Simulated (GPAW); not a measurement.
The system is BaTaO3.

```
CELL_PARAMETERS angstrom
4.13085 0.00000 0.00000
0.00000 4.13085 0.00000
0.00000 0.00000 4.13085
ATOMIC_POSITIONS crystal
Ta 0.50000 0.50000 0.50000
Ba 0.00000 0.00000 0.00000
O 0.50000 0.50000 0.00000
O 0.50000 0.00000 0.50000
O 0.00000 0.50000 0.50000
```

The cell comes from a database or a generator and needn't be the stable form of this composition.

| Property | Result |
| --- | --- |
| Program | GPAW 26.7.0 |
| Task | relaxation of cell and atoms |
| Functional | PBEsol |
| Dispersion | D3 |
| Potentials or basis | PAW data sets generated in the run's folder for this functional |
| Cutoff | 800 eV |
| Basis | pw |
| k mesh | 6 × 6 × 6 |
| Occupations | fermi-dirac, width 0.05 eV |
| Spin | no spin polarisation |

At the start: pressure -8.6 GPa; volume 14.10 Å³/atom.

**Question.** Where does the relaxation end?

**Answer.** Over 4 steps the energy falls by 18.4 meV/atom and the volume is 13.43 Å³/atom (-4.7 %); space group Pm-3m (No. 221, to 0.05 Å).

Step by step:
| step | energy change (eV) | largest force (eV/Å) | pressure (GPa) | volume (Å³) |
| --- | --- | --- | --- | --- |
| 1 | 0.0000 | 0.0000 | -8.60 | 70.49 |
| 2 | -0.0227 | 0.0000 | -7.56 | 70.03 |
| 3 | -0.0914 | 0.0000 | 0.55 | 66.96 |
| 4 | -0.0919 | 0.0000 | -0.03 | 67.15 |

Final structure:
```
Ta Ba O
1.0
     4.06468    0.00000    0.00000
     0.00000    4.06468    0.00000
     0.00000    0.00000    4.06468
Ta Ba O
1 1 3
Direct
  0.50000 0.50000 0.50000
  0.00000 0.00000 0.00000
  0.50000 0.50000 0.00000
  0.50000 0.00000 0.50000
  0.00000 0.50000 0.50000
```

Caveat: the real-space grid changes only in steps as the cell moves; an odd number of electrons without spin polarisation forces a metal; a magnetic or distorted state may lie lower; pairwise dispersion overbinds metals, which lowers pressure and volume.

Cost: the PBEsol+D3 cell relaxation behind this (5 atoms in its input) took 2.4 min (wall time) on one thread of Arm Neoverse V2. The host was shared with other jobs.
